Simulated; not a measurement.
# LaAl2Ge2 (P-3m1): a single-point run

Wanted: a converged single-point run for LaAl2Ge2 (P-3m1), and a check of what comes out. The structure is shown as the input types it.

Method: DFT PBE, scalar-relativistic, plane waves, PAW.

1 further run of the same task is left out (it didn't finish).

## (1) The structure to begin with

The structure is trigonal, space group P-3m1 (No. 164). Conventional cell: a = 4.322 Å, b = 4.322 Å, c = 7.041 Å, α = 90.00°, β = 90.00°, γ = 120.00°. La (site symmetry -3m) has 6 Ge at 3.14 Å and 6 Al at 3.57 Å as nearest neighbours. Al (site symmetry 3m) has 4 Ge at 2.58 to 2.59 Å as nearest neighbours. Ge (site symmetry 3m) has 4 Al at 2.58 to 2.59 Å as nearest neighbours.

Coordinates:

```
La Al Ge
1.0
     4.32242    0.00000    0.00000
    -2.16121    3.74332    0.00000
     0.00000    0.00000    7.04149
La Al Ge
1 2 2
Direct
  0.00000 0.00000 0.00000
  0.33333 0.66667 0.63820
  0.66667 0.33333 0.36180
  0.33333 0.66667 0.27007
  0.66667 0.33333 0.72993
```

## (2) The calculation

Input file input.yaml:

```yaml
crystal:
  lattice:
    - [4.322417229872, -2.886745914553e-11, 0.0]
    - [-2.161208614911, 3.743323126839, 0.0]
    - [0.0, 0.0, 7.0414872432]
  atoms:
    - { symbol: La, position: [0.0, 0.0, 0.0] }
    - { symbol: Al, position: [0.3333333333333, 0.6666666666667, 0.6382024209] }
    - { symbol: Al, position: [0.6666666666667, 0.3333333333333, 0.3617975791] }
    - { symbol: Ge, position: [0.3333333333333, 0.6666666666667, 0.2700736064] }
    - { symbol: Ge, position: [0.6666666666667, 0.3333333333333, 0.7299263936] }
basis:
  ecutwfc: 420
  ecutrho_ratio: 4
kpoints:
  mp_grid: { grid: [8, 8, 4] }
hamiltonian:
  xc: pbe
scf:
  occupations: { method: fermi_dirac, width: 1.0 }
  max_iter: 60
output:
  forces: true
  stress: true
```

The run is started by

```
$ dft run input.yaml --threads 4 --pin off --max-ram 8192MiB --backend cpu --events-out ev --progress --plain --runs-dir out
```

The log of the run:

```text
Warning: RAYON_NUM_THREADS=4 ignored (pool sized by the plan → 4); use --threads N
band count auto-derived: 45 (N_el = 45.0; filled up to band 23; 28 by the electrons, moments and atoms)
Engine: dft, x86_64-unknown-linux-gnu
Pseudopotentials: kind: paw
Pseudopotential: La, paw, valence charge 11, recommended cutoff 420 eV (normal), La.paw
Pseudopotential: Al, paw, valence charge 3, recommended cutoff 420 eV (normal), Al.paw
Pseudopotential: Ge, paw, valence charge 14, recommended cutoff 420 eV (normal), Ge.paw
Functional definition: PBE
  parameter kappa = 0.804
  parameter beta = 0.06672455060314922
  exchange = pbe_x(kappa = kappa, mu = beta*pi^2/3)
  correlation = pbe_c(beta = beta)
Crystal: 5 atoms, lattice volume = 113.933 Å³
Basis set: ecut = 420 eV, 2249 PW (Γ), exchange–correlation on 60×60×96 points (8 copies of the dense FFT grid, shifted against one another)
Bands: 45, of which v1, the nominal top of the filled ones, is band 23 counted from 1 (22 counted from 0)
Symmetry: 12 space group operations
Space group: P-3m1 (ITA 164), of the structure as read, at distance tolerance 4.8e-5 Å
k-points: 35 of 256
Non-local potential: La, projectors of the file, l = 0: 3, l = 1: 2, l = 2: 2, l = 3: 3
Non-local potential: Al, projectors of the file, l = 0: 2, l = 1: 2, l = 2: 1
Non-local potential: Ge, projectors of the file, l = 0: 2, l = 1: 2, l = 2: 3, l = 3: 1
PAW form: soft (Blöchl's): semilocal exchange-correlation on the pseudo side does not see the compensation charge
PAW one-centre angular grid: La, 590 points (default); XC on 64 Gauss nodes
PAW one-centre angular grid: Al, 110 points (default); XC on 64 Gauss nodes
PAW one-centre angular grid: Ge, 590 points (default); XC on 64 Gauss nodes
Initial density: superposition of atomic densities (neutral atoms: chi_scale 0, normalization atom), corrected by the library's trained network
Initial wavefunctions: pseudopotential atomic-orbital guess
Functional: x = pbe(κ = 0.804, μ = 0.2195149727645171), c = pbe(β = 0.06672455060314922)
SCF iter   1: F=—  HF=-15922.500535 eV  |F-HF|=—  |Δ(HF+E_count)|=         —  Δρ=6.87e-2  dr2=9.74e0  ethr=1.77e-3  ⟨swp⟩=7.0  Hψ=6872  notcnv=0
preconditioner: auto → Kerker (q_TF=auto, 2.337 Å⁻¹)  [metal: Δε(μ)=0.052 eV  Ē_g=11.892 eV  σ=1.000 eV  W_gap=0.01  n_scr=22 (ndim 8)  ℏωp=16.7 eV  f_vac=0.001  D(μ)=3.34/eV (n_scr^D=22)]
SCF iter   2: F=—  HF=-15921.948471 eV  |F-HF|=—  |Δ(HF+E_count)|=   5.52e-1  Δρ=4.04e-2  dr2=3.53e0  ethr=1.77e-3  ⟨swp⟩=10.1  Hψ=13456  notcnv=0
automatic band count: the SCF goes on with 67 bands, as 45 were too few: the levels above may hold too much charge
SCF iter   3: F=—  HF=-15921.571645 eV  |F-HF|=—  |Δ(HF+E_count)|=   3.77e-1  Δρ=1.04e-2  dr2=2.23e-1  ethr=1.77e-3  ⟨swp⟩=1.0  Hψ=2730  notcnv=0
SCF iter   4: F=—  HF=-15921.539412 eV  |F-HF|=—  |Δ(HF+E_count)|=   3.22e-2  Δρ=2.18e-3  dr2=7.42e-3  ethr=4.96e-4  ⟨swp⟩=1.0  Hψ=2345  notcnv=0
SCF iter   5: F=—  HF=-15921.538249 eV  |F-HF|=—  |Δ(HF+E_count)|=   1.16e-3  Δρ=9.11e-4  dr2=1.13e-3  ethr=1.65e-5  ⟨swp⟩=1.5  Hψ=2404  notcnv=0
SCF iter   6: F=—  HF=-15921.538044 eV  |F-HF|=—  |Δ(HF+E_count)|=   2.05e-4  Δρ=2.23e-4  dr2=1.09e-4  ethr=2.51e-6  ⟨swp⟩=2.0  Hψ=2834  notcnv=0
SCF iter   7: F=—  HF=-15921.538038 eV  |F-HF|=—  |Δ(HF+E_count)|=   6.33e-6  Δρ=8.14e-5  dr2=1.05e-5  ethr=2.41e-7  ⟨swp⟩=1.3  Hψ=2519  notcnv=0
SCF iter   8: F=—  HF=-15921.538038 eV  |F-HF|=—  |Δ(HF+E_count)|=   4.10e-8  Δρ=1.72e-5  dr2=5.41e-7  ethr=2.33e-8  ⟨swp⟩=2.5  Hψ=3570  notcnv=0
SCF iter   9: F=-15921.538038 eV  HF=-15921.538038 eV  |F-HF|=2.08e-8  |Δ(HF+E_count)|=   1.38e-7  Δρ=4.95e-6  dr2=6.34e-8  ethr=2.53e-10  ⟨swp⟩=4.0  Hψ=5437  notcnv=0
SCF 1 converged in 9 iterations: F = -15921.538038 eV  dr2 = 6.34e-8
SCF converged after 9 iterations
Free energy (F): -15921.538038 eV
Harris-Foulkes:  -15921.538038 eV  (|F-HF|=2.08e-8)
Internal energy: -15912.461651 eV  (E = F + TS)
E sigma→0 (E₀):  -15916.999844 eV
Entropy (-TS):   -9.076387 eV (-1815.277 meV/atom)
Fermi energy:    9.116440 eV
--- Per-component energies (eV) ---
  E_band       = -297.620556
  E_kinetic    = 462.189531
  E_local      = -5617.042761  (includes V_loc(G=0)·N_el)
  E_nonlocal   = 961.650302
  E_hartree    = 2464.143422
  E_xc         = -368.015626
  E_vxc        = -332.381587  (∫ρ·V_xc dr)
  E_paw        = -10395.168671  (= ΣΔE_a)
  E_vpaw       = -700.321479  (= ΣTr[D̂ρ^β])
  E_aug_tail   = 0.000614  (compensation charges beyond the density's cutoff)
  E_ewald      = -3420.218462
  E_smearing   = -9.076387  (= −TS)
  E_closure    = -0.000000  (closes the sum)
  Σ components = -15921.538038   (vs F -15921.538038, Δ=0.00e0)
--- Forces (eV/Å), atoms counted from 1 ---
  atom   1  La     0.00000000     0.00000000     0.00000000
  atom   2  Al     0.00000000     0.00000000     0.04189802
  atom   3  Al    -0.00000000    -0.00000000    -0.04189802
  atom   4  Ge     0.00000000     0.00000000     0.07719034
  atom   5  Ge    -0.00000000     0.00000000    -0.07719034
  max |Σ_I F_I| component: 4.63e-18 eV/Å
--- Stress (GPa, compression-positive) ---
        5.755135      -0.000000       0.000000
       -0.000000       5.755135       0.000000
        0.000000       0.000000       6.205486
  P = ⅓ Tr σ = 5.9053 GPa (59.053 kbar)
```

Run time: 18 s. Hardware: 4 threads of Intel Xeon at 2.50GHz (Skylake/Cascade Lake), shared host; peak memory 0.62 GiB.

## (3) Can this be trusted?

This run ends as converged. That alone doesn't make the input a sound one.

Look at the input: scf.occupations.method is fermi_dirac; scf.occupations.width is 1.0. A smearing of this width stands for electrons at many thousands of kelvin; it empties bonding states and fills antibonding ones. A Fermi-Dirac width of 1 eV is an electron temperature of 11600 K.

The test: set scf.occupations.method to gaussian and scf.occupations.width to 0.05.

## (4) Second run, to compare

Besides the cure, the input differs in scf.max_iter, kpoints.band_path, scf.n_extra_bands, output requests.

Input file input.yaml:

```yaml
crystal:
  lattice:
    - [4.3224172299, 0.0, 0.0]
    - [-2.1612086149, 3.7433231268, 0.0]
    - [0.0, 0.0, 7.0414872432]
  atoms:
    - { symbol: La, position: [0.0, 0.0, 0.0] }
    - { symbol: Al, position: [0.3333333333, 0.6666666667, 0.6382024209] }
    - { symbol: Al, position: [0.6666666667, 0.3333333333, 0.3617975791] }
    - { symbol: Ge, position: [0.3333333333, 0.6666666667, 0.2700736064] }
    - { symbol: Ge, position: [0.6666666667, 0.3333333333, 0.7299263936] }
basis:
  ecutwfc: 420
  ecutrho_ratio: 4
kpoints:
  mp_grid: { grid: [8, 8, 4] }
  band_path:
    path:
      - [[0.0, 0.0, 0.0], [0.5, 0.0, 0.0], [0.33333333, 0.33333333, 0.0], [0.0, 0.0, 0.0], [0.0, 0.0, 0.5], [0.5, 0.0, 0.5], [0.33333333, 0.33333333, 0.5], [0.0, 0.0, 0.5]]
      - [[0.5, 0.0, 0.5], [0.5, 0.0, 0.0]]
      - [[0.33333333, 0.33333333, 0.5], [0.33333333, 0.33333333, 0.0]]
    npoints: 14
hamiltonian:
  xc: pbe
scf:
  occupations: { method: gaussian, width: 0.05 }
  n_extra_bands: 20
output:
  forces: true
  stress: true
  eigenvalues: true
  populations: true
  hubbard: { sites: [{ species: La, l: f }] }
  dos: { projected: true, de: 0.02, nscf_kmesh: { grid: [12, 12, 6] } }
  bader: true
  write_density: true
  write_potential: true
  elf: true
  volumetric_format: npy
```

The run is started by

```
$ dft run input.yaml --threads 4 --pin off --max-ram 8192MiB --backend cpu --events-out ev --progress --plain --runs-dir out
```

From the output:

```text
[...]
Basis set: ecut = 420 eV, 2249 PW (Γ), exchange–correlation on 60×60×96 points (8 copies of the dense FFT grid, shifted against one another)
[...]
k-points: 35 of 256
[...]
SCF iter   1: F=—  HF=-15917.438120 eV  |F-HF|=—  |Δ(HF+E_count)|=         —  Δρ=1.81e-3  dr2=2.02e-2  ethr=1.77e-3  ⟨swp⟩=5.6  Hψ=6378  notcnv=0  defer=53
preconditioner: auto → Kerker (q_TF=auto, 2.337 Å⁻¹)  [metal: Δε(μ)=0.014 eV  Ē_g=7.985 eV  σ=0.050 eV  W_gap=0.15  n_scr=22 (ndim 8)  ℏωp=14.3 eV  f_vac=0.001  D(μ)=2.56/eV (n_scr^D=22)]
SCF iter   2: F=—  HF=-15917.435099 eV  |F-HF|=—  |Δ(HF+E_count)|=   3.02e-3  Δρ=9.99e-4  dr2=6.10e-3  ethr=4.49e-5  ⟨swp⟩=2.0  Hψ=2020  notcnv=0  defer=161
[...]
SCF iter   6: F=—  HF=-15917.434160 eV  |F-HF|=—  |Δ(HF+E_count)|=   1.30e-5  Δρ=1.71e-5  dr2=6.49e-7  ethr=3.08e-8  ⟨swp⟩=2.0  Hψ=1425  notcnv=0  defer=161
SCF iter   7: F=-15917.434160 eV  HF=-15917.434160 eV  |F-HF|=1.56e-8  |Δ(HF+E_count)|=   1.98e-7  Δρ=5.92e-6  dr2=6.70e-8  ethr=2.22e-10  ⟨swp⟩=13.5  Hψ=10629  notcnv=0
[...]
SCF converged after 7 iterations
Free energy (F): -15917.434160 eV
[...]
E sigma→0 (E₀):  -15917.432582 eV
[...]
Fermi energy:    9.438963 eV
[...]
  P = ⅓ Tr σ = -0.0114 GPa (-0.114 kbar)
[...]
```

Run time: 72 s. Hardware: 4 threads of Intel Xeon at 2.50GHz (Skylake/Cascade Lake), shared host; peak memory 0.68 GiB.

Density in a lattice plane of the grid's cell (edges 4.32 and 7.04 Å, at 0.333 of the third edge), which holds Al and Ge.

Ten even steps from '0' (0.05 e/Å³) to '9' (34.85 e/Å³):
```
00000000000000
00000000000000
00000000000000
00000000011000
00000000297100
00000000275000
00000000000000
00000000000000
00000000000000
00000000000000
00000000000000
00000000000000
00000000000000
00000000000000
00000000000000
00000000000000
00000000000000
00000000000000
00000000000000
00000000000000
```
Columns run along the first of these edges and rows up along the second, over one cell in 14 and 20 even steps from the bottom left corner. Atoms in the plane (fractional): Al at (0.67, 0.36), Ge at (0.67, 0.73).

ELF in the same plane.

Values, 12 rows by 8 columns:
```
0.12 0.19 0.15 0.14 0.51 0.69 0.66 0.35
0.33 0.13 0.16 0.47 0.52 0.40 0.43 0.56
0.62 0.41 0.47 0.62 0.35 0.03 0.06 0.45
0.62 0.46 0.51 0.62 0.39 0.11 0.19 0.46
0.40 0.28 0.31 0.45 0.59 0.55 0.56 0.56
0.25 0.23 0.23 0.31 0.60 0.82 0.77 0.48
0.40 0.35 0.36 0.44 0.32 0.01 0.05 0.43
0.61 0.49 0.52 0.67 0.44 0.14 0.05 0.65
0.62 0.52 0.54 0.65 0.66 0.36 0.46 0.68
0.33 0.31 0.32 0.36 0.42 0.43 0.42 0.39
0.12 0.21 0.18 0.10 0.13 0.20 0.18 0.11
0.17 0.40 0.33 0.10 0.14 0.33 0.28 0.11
```
Columns run along the first of these edges and rows up along the second, over one cell in 8 and 12 even steps from the bottom left corner. Atoms in the plane (fractional): Al at (0.67, 0.36), Ge at (0.67, 0.73).

Both are smooth fields of the valence electrons: close to the nuclei they are not physical.

The highest ELF values outside the cores: 0.84 on the Al–Ge line, 1.0 Å from Al; 0.70 beside Ge, off the lines to its neighbours, 1.3 Å from Ge.

| run | ending | energy change | pressure (GPa) | gap (eV) | force (eV/Å) | cycles | time |
| --- | --- | --- | --- | --- | --- | --- | --- |
| first try | converged | +86.5 meV/atom (σ→0) | 5.9 | 0.00 | 0.08 | 9 | 18 s |
| second try | converged | 0 | 0.0 | 0.00 | 0.00 | 7 | 72 s |

## (5) Results

| quantity | value |
| --- | --- |
| first try | converged, 9 SCF cycles |
| fault in the input | smearing far too wide |
| second try | converged, 7 SCF cycles |
| energy (zero set by the potentials) | -15917.4342 eV |
| pressure | -0.01 GPa |
| gap on the mesh | none (metal on this mesh) |
| largest force | 0.001 eV/Å |

In words: Both runs converge, but the first lies +86.5 meV/atom from the second (σ→0 energies, a poor extrapolation at such a width); on mending, the pressure goes from 5.9 to 0.0 GPa, the largest force goes from 0.08 to 0.00 eV/Å. The second, on usual settings, is the one to trust of the two, though its own convergence isn't tested here.
